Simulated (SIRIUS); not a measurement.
Runs of SIRIUS 7.12.0 on AlAs. Symmetry: F-43m, No. 216, cubic system. The conventional cell has a = 5.661 Å, b = 5.661 Å, c = 5.661 Å, α = 90.00°, β = 90.00°, γ = 90.00°. As (site symmetry -43m) is surrounded by 4 Al at 2.45 Å. Al (site symmetry -43m) is surrounded by 4 As at 2.45 Å. 

```csv
task,level,potentials or basis,spin,cell,cutoff (eV),muffin tin radii,basis cutoff (gk_cutoff),valence relativity,reference energy of the basis,smallest sphere radius times basis cutoff,gap on the mesh (eV)
single point,PBE,"all-electron FP-LAPW, apw+lo standard",off,as given,184,"Al 2.18, As 2.28 bohr",3.68 1/bohr,iora,0.16 Ha,8.02,1.45
band structure,PBE,"all-electron FP-LAPW, apw+lo standard","SOC, no magnetisation",as given,178,"Al 2.23, As 2.32 bohr",3.62 1/bohr,iora,0.16 Ha,8.07,(a)
band structure,PBE,"all-electron FP-LAPW (Koelling-Harmon valence), apw+lo standard",off,as given,178,"Al 2.23, As 2.32 bohr",3.62 1/bohr,koelling_harmon,0.16 Ha,8.07,1.45
band structure,PBE,"all-electron FP-LAPW (ZORA valence), apw+lo standard",off,as given,178,"Al 2.23, As 2.32 bohr",3.62 1/bohr,zora,0.16 Ha,8.07,1.45
band structure,PBE,"all-electron FP-LAPW (no relativity for the valence, core without relativity), apw+lo standard",off,as given,178,"Al 2.23, As 2.32 bohr",3.62 1/bohr,none,0.16 Ha,8.07,1.49
single point,PBE,"all-electron FP-LAPW, apw+lo standard",off,atoms moved at random,194,"Al 2.13, As 2.22 bohr",3.78 1/bohr,iora,0.17 Ha,8.05,1.27
```

Alike in all rows: k mesh 8 × 8 × 8; smearing fermi-dirac 0.05 eV.

Q: Fill in the values left out.

A: (a) 1.25.

Caveats: spin-orbit coupling enters by second variation, whose total energy isn't converged in the number of states and isn't listed, and the forces lack its term (some runs); few first-variational states were used for spin-orbit coupling, so levels can be off by a tenth of an eV or more (some runs); relativity is left out for the valence states, which matters for the heavier elements (some runs); relativity is left out for the core states (some runs).

A k mesh can miss the band edges, and rows without SOC leave out spin-orbit coupling on As.

A gap of «none» marks a metal or a gap under the smearing width.

Wall-clock times with 2 atoms in the input: PBE band structure (3 runs), 55 to 58 s each on one thread of Arm Neoverse V1; PBE band structure with spin-orbit coupling, 1.7 min on one thread of Arm Neoverse V1; PBE single point (2 runs), 39 s to 3.8 min each on one thread of Arm Neoverse V2. The times give a sense of scale, and aren't a controlled comparison. The hosts were shared, so the times are rough.
